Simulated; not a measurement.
## Straining HfS

Level of theory: DFT PBE, scalar-relativistic, plane waves, PAW. Run with 420 eV cutoff, 15×15×12 k-mesh, Gaussian smearing of 0.10 eV, no spin polarisation.

Reference structure (relaxed):

```
CELL_PARAMETERS angstrom
3.39806 0.00000 0.00000
-1.69903 2.94281 0.00000
0.00000 0.00000 3.45186
ATOMIC_POSITIONS crystal
Hf 0.00000 0.00000 0.00000
S 0.66667 0.33333 0.50000
```

Deformation: uniaxial strain along c, with the lengths of a and b and the atoms relaxed and the angles held, all within the symmetry that the strain leaves. Energies are extrapolated to zero smearing. Stress is positive in compression, on the Cartesian axes of the cell above.

Spin–orbit coupling is left out, which can shift energies with elements as heavy as these.

Strains computed: -3.0, -2.0, -1.0, +1.0, +2.0, +3.0 %.

(1) At which strain does the energy stand 4.2 meV/atom over the relaxed crystal with σxx = 0.00, σyy = 0.00, σzz = -3.94 GPa?

Results:

(1) +2.0 %.

Wall-clock times with 2 atoms in the input, where recorded: PBE single point, 16 s; PBE cell relaxation (6 runs), 33 to 37 s each. They ran on one thread (processor not recorded). This isn't a like-for-like benchmark. The program was a development build.
